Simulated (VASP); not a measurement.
# ZrRu (Pm-3m) in VASP: notebook

The runs below take ZrRu through single point, with PBE, PBE+D3(BJ).

Program: VASP 6.6.1. These are calculated values, not measurements. Logs are shortened: lines on timing, memory, paths and dates and some standing lists are left out, and cuts for length are marked.

## 1. Starting point

Symmetry: Pm-3m, No. 221, cubic system. Conventional cell: a = 3.250 Å, b = 3.250 Å, c = 3.250 Å, α = 90.00°, β = 90.00°, γ = 90.00°. Zr (site symmetry m-3m) is surrounded by 8 Ru at 2.81 Å. Ru (site symmetry m-3m) has 8 Zr at 2.81 Å as nearest neighbours.

## 2. Single point, PBE

File INCAR:

```
  ALGO = Normal
  EDIFF = 1E-6
  ENCUT = 520
  GGA = PE
  ISIF = 2
  ISMEAR = 0
  LASPH = T
  LCHARG = F
  LREAL = F
  LWAVE = F
  NBANDS = 20
  NELM = 100
  PREC = Accurate
  SIGMA = 0.1
```

File KPOINTS:

```
k-points
0
Gamma
  4 4 4
```

File POSCAR:

```
ZrRu
1.0
    3.2500000000      0.0000000000      0.0000000000
    0.0000000000      3.2500000000      0.0000000000
    0.0000000000      0.0000000000      3.2500000000
Zr Ru
1 1
Direct
    0.5000000000      0.5000000000      0.5000000000
    0.0000000000      0.0000000000      0.0000000000
```

Potentials or basis: VASP PAW PBE potentials, release 64 (Zr_sv, Ru_pv).

Started as:

```sh
$ cat potpaw_PBE.64/Zr_sv/POTCAR potpaw_PBE.64/Ru_pv/POTCAR > POTCAR
$ mpirun -np 1 vasp_std > vasp.out
```

OUTCAR:

```text
EDIFF = 1E-6
   ENCUT = 520
   GGA = PE
   ISIF = 2
   ISMEAR = 0
   LASPH = T
   LREAL = F
   NELM = 100
   PREC = Accurate

 ion  position               nearest neighbor table
   1  0.500  0.500  0.500-   2 2.81   2 2.81   2 2.81   2 2.81   2 2.81   2 2.81   2 2.81   2 2.81

   2  0.000  0.000  0.000-   1 2.81   1 2.81   1 2.81   1 2.81   1 2.81   1 2.81   1 2.81   1 2.81

  LATTYP: Found a simple cubic cell.
 ALAT       =     3.2500000000

  Lattice vectors:

 A1 = (   3.2500000000,   0.0000000000,   0.0000000000)
 A2 = (   0.0000000000,   3.2500000000,   0.0000000000)
 A3 = (   0.0000000000,   0.0000000000,   3.2500000000)

Analysis of symmetry for initial positions (statically):
=====================================================================
 Subroutine PRICEL returns:
 Original cell was already a primitive cell.

 Routine SETGRP: Setting up the symmetry group for a
 simple cubic supercell.

 Subroutine GETGRP returns: Found 48 space group operations
 (whereof 48 operations were pure point group operations)
 out of a pool of 48 trial point group operations.

The static configuration has the point symmetry O_h .

Analysis of symmetry for dynamics (positions and initial velocities):
=====================================================================
 Subroutine PRICEL returns:
 Original cell was already a primitive cell.

 Routine SETGRP: Setting up the symmetry group for a
 simple cubic supercell.

 Subroutine GETGRP returns: Found 48 space group operations
 (whereof 48 operations were pure point group operations)
 out of a pool of 48 trial point group operations.

The dynamic configuration has the point symmetry O_h .

 Subroutine INISYM returns: Found 48 space group operations
 (whereof 48 operations are pure point group operations),
 and found     1 'primitive' translations

----------------------------------------------------------------------------------------

                                     Primitive cell

  volume of cell :      34.3281

  direct lattice vectors                    reciprocal lattice vectors
     3.250000000  0.000000000  0.000000000     0.307692308  0.000000000  0.000000000
     0.000000000  3.250000000  0.000000000     0.000000000  0.307692308  0.000000000
     0.000000000  0.000000000  3.250000000     0.000000000  0.000000000  0.307692308

  length of vectors
[... 62 lines left out ...]
   LNONCOLLINEAR =      F non collinear calculations
   LSORBIT =      F    spin-orbit coupling
   LASPH  =      T    aspherical Exc in radial PAW
   ENCUT  =  520.0 eV  38.22 Ry    6.18 a.u.   6.04  6.04  6.04*2*pi/ulx,y,z
   NELM   =    100;   NELMIN=  2; NELMDL= -5     # of ELM steps
   EDIFF  = 0.1E-05   stopping-criterion for ELM
   LREAL  =      F    real-space projection
   EDIFFG = 0.1E-04   stopping-criterion for IOM
   NSW    =      0    number of steps for IOM
   IBRION =     -1    ionic relax: 0-MD 1-quasi-New 2-CG
   NFREE  =      0    steps in history (QN), initial steepest desc. (CG)
   ISIF   =      2    stress and relaxation
   ISYM   =      2    0-nonsym 1-usesym 2-fastsym
   POTIM  = 0.5000    time-step for ionic-motion
   TEBEG  =    0.0;   TEEND  =   0.0 temperature during run
   PSTRESS=    0.0 pullay stress
   NELECT =      26.0000    total number of electrons
   NUPDOWN=      -1.0000    fix difference up-down
   EMIN   =  10.00;   EMAX   =-10.00  energy-range for DOS
   EFERMI =   0.00;   METHOD = LEGACY
   ISMEAR =     0;   SIGMA  =   0.10  broadening in eV -4-tet -1-fermi 0-gaus
   EFERMI_NEDOS =   21; number of points for ismear=-14 and -15
   IALGO  =     38    algorithm
   IMIX   =      4    mixing-type and parameters
     AMIX     =   0.40;   BMIX     =  1.00
     AMIX_MAG =   1.60;   BMIX_MAG =  1.00
  volume/ion in A,a.u.               =      17.16       115.83
  Fermi-wavevector in a.u.,A,eV,Ry     =   1.492276  2.819993 30.298660  2.226889
  Thomas-Fermi vector in A             =   2.604825
   LORBIT       =      0    0 simple, 1 ext, 2 COOP (PROOUT), +10 PAW based schemes
   GGA     = PE    functional components
   LHFCALC =     F    Hartree Fock is set to
   AEXX    =    0.0000 exact exchange contribution
   IVDW    =     0    specifies the selected vdW correction
   LEPSILON=     F    determine dielectric tensor
   LRPA    =     F    only Hartree local field effects (RPA)
 non-spin polarized calculation
 Gauss-broadening in eV      SIGMA  =   0.10
  energy-cutoff  :      520.00
  volume of cell :       34.33
 maximum number of plane-waves:       952
   NGX = 13   NGY = 13   NGZ = 13

 number of electron      26.0000008 magnetization

 Free energy of the ion-electron system (eV)
  ---------------------------------------------------
  ext. energy  EPLUGINS =         0.00000000
  ---------------------------------------------------
  free energy    TOTEN  =       -18.90605419 eV

  energy without entropy =      -18.89834660  energy(sigma->0) =      -18.90220040

 E-fermi :  11.2296     XC(G=0): -12.6359

 val. band max:       10.9892192974   @ k =   0.5000   0.5000   0.2500
 cond. band min:      11.2428974370   @ k =   0.5000   0.5000   0.0000
 fundamental gap:      0.2536781396
 Fermi energy:        11.2296491577

 k-point     1 :       0.0000    0.0000    0.0000
  band No.  band energies     occupation
      1     -37.4637      2.00000
      2     -31.3916      2.00000
      3     -31.3916      2.00000
      4     -31.3916      2.00000
      5     -15.2939      2.00000
      6     -15.2939      2.00000
[... 219 lines left out ...]
     19      21.2714      0.00000
     20      21.2714      0.00000

------------------------ aborting loop because EDIFF is reached ----------------------------------------

  FORCE on cell =-STRESS in cart. coord.  units (eV):
  Direction    XX          YY          ZZ          XY          YZ          ZX
  --------------------------------------------------------------------------------------
  -------------------------------------------------------------------------------------
  Total        1.0749300      1.0749300      1.0749300      0.0000000     -0.0000000     -0.0000000
  in kB       50.1696052     50.1696052     50.1696052      0.0000000     -0.0000000     -0.0000000
  external PRESSURE =      50.1696052 kB  Pullay stress =       0.0000000 kB

 VOLUME and BASIS-vectors are now :
 -----------------------------------------------------------------------------
  energy-cutoff  :      520.00
  volume of cell :       34.33
      direct lattice vectors                 reciprocal lattice vectors
     3.250000000  0.000000000  0.000000000     0.307692308  0.000000000  0.000000000
     0.000000000  3.250000000  0.000000000     0.000000000  0.307692308  0.000000000
     0.000000000  0.000000000  3.250000000     0.000000000  0.000000000  0.307692308

 POSITION                                       TOTAL-FORCE (eV/Angst)
 -----------------------------------------------------------------------------------
      1.62500      1.62500      1.62500         0.000000      0.000000      0.000000
      0.00000      0.00000      0.00000         0.000000      0.000000      0.000000
 -----------------------------------------------------------------------------------
    total drift:                                0.000000      0.000000     -0.000000

  FREE ENERGIE OF THE ION-ELECTRON SYSTEM (eV)
  ---------------------------------------------------
  free  energy   TOTEN  =       -18.9060541924 eV

  energy  without entropy=      -18.8983465983  energy(sigma->0) =      -18.90220040
```

OSZICAR:

```text
N       E                     dE             d eps       ncg     rms          rms(c)
DAV:   1     0.250444790753E+03    0.25044E+03   -0.14786E+04   400   0.134E+03
DAV:   2    -0.808007614666E+01   -0.25852E+03   -0.25324E+03   436   0.406E+02
DAV:   3    -0.195179480286E+02   -0.11438E+02   -0.11338E+02   688   0.726E+01
DAV:   4    -0.197926189671E+02   -0.27467E+00   -0.27425E+00   496   0.782E+00
DAV:   5    -0.197961679896E+02   -0.35490E-02   -0.35489E-02   564   0.758E-01    0.173E+01
DAV:   6    -0.190525378444E+02    0.74363E+00   -0.15338E+00   416   0.106E+01    0.665E+00
DAV:   7    -0.189665093107E+02    0.86029E-01   -0.10389E+00   440   0.535E+00    0.271E+00
DAV:   8    -0.189029166048E+02    0.63593E-01   -0.38488E-01   460   0.383E+00    0.990E-01
DAV:   9    -0.189061604002E+02   -0.32438E-02   -0.16935E-02   464   0.114E+00    0.913E-02
DAV:  10    -0.189060560939E+02    0.10431E-03   -0.63695E-04   488   0.178E-01    0.281E-02
DAV:  11    -0.189060542523E+02    0.18416E-05   -0.34998E-05   524   0.514E-02    0.588E-03
DAV:  12    -0.189060541924E+02    0.59887E-07   -0.20335E-06   376   0.104E-02
   1 F= -.18906054E+02 E0= -.18902200E+02  d E =-.770759E-02
```

Wall time 3.9 s (1 thread of Intel Xeon Platinum 8488C (Sapphire Rapids), shared host); peak memory 0.13 GiB.

Results:

```
Free energy            : -18.9061 eV
Pressure               : 5.0 GPa
Band gap on the k mesh : none (metal or under the smearing width)
```

Caveat: the k mesh is coarse (spacing up to 0.48 Å⁻¹), so the values aren't converged.

## 3. Single point, PBE, collinear spin, twin_end start

File INCAR:

```
ALGO = Fast ; EDIFF = 1E-6
ENCUT = 520 ; GGA = PE
ISIF = 2 ; ISMEAR = 0
ISPIN = 2 ; LASPH = True
LCHARG = False ; LMAXMIX = 4
LORBIT = 11 ; LREAL = False
LWAVE = False ; MAGMOM = -0.02 0.12
NBANDS = 24 ; NELM = 150
PREC = Accurate ; SIGMA = 0.1
```

KPOINTS is that of step 2.

POSCAR is that of step 2.

Potentials or basis: VASP PAW PBE potentials, release 64 (Zr_sv, Ru_pv).

Started as:

```sh
$ cat potpaw_PBE.64/Zr_sv/POTCAR potpaw_PBE.64/Ru_pv/POTCAR > POTCAR
$ mpirun -np 1 vasp_std > vasp.out
```

Wall time 10 s (1 thread of Intel Xeon Platinum 8488C (Sapphire Rapids), shared host); peak memory 0.15 GiB.

Results (log left out):

| Item | Value |
| --- | --- |
| Free energy | -18.9065 eV |
| Pressure | 5.0 GPa |
| Band gap on the k mesh | none (metal or under the smearing width) |
| Net moment | 0.08 μB per cell |
| Site moments | Zr -0.02; Ru +0.11 μB |
| Valence electrons inside the program's atomic spheres | Zr 9.86; Ru 12.65 |

Levels at points of the mesh, in eV from the Fermi level:
Spin up:
| k point | band 11 | band 12 | band 13 | band 14 | band 15 | band 16 |
| --- | --- | --- | --- | --- | --- | --- |
| (0.00, 0.00, 0.00) | -1.60 | -1.60 | -1.60 | 1.88 | 1.88 | 5.01 |
| (0.50, 0.00, 0.00) | -1.68 | -1.68 | -0.93 | -0.90 | 1.22 | 1.28 |
| (0.50, 0.50, 0.00) | -3.06 | -0.03 | 0.64 | 1.75 | 1.75 | 2.57 |
| (0.50, 0.50, 0.50) | -1.76 | -1.76 | -1.76 | 0.03 | 0.03 | 5.45 |
Spin down:
| k point | band 11 | band 12 | band 13 | band 14 | band 15 | band 16 |
| --- | --- | --- | --- | --- | --- | --- |
| (0.00, 0.00, 0.00) | -1.57 | -1.57 | -1.57 | 1.93 | 1.93 | 5.01 |
| (0.50, 0.00, 0.00) | -1.64 | -1.64 | -0.92 | -0.88 | 1.26 | 1.26 |
| (0.50, 0.50, 0.00) | -3.03 | 0.11 | 0.73 | 1.75 | 1.75 | 2.58 |
| (0.50, 0.50, 0.50) | -1.77 | -1.77 | -1.77 | 0.18 | 0.18 | 5.44 |

Caveat: the k mesh is coarse (spacing up to 0.48 Å⁻¹), so the values aren't converged.

(Part 1 of 2 ends here.)
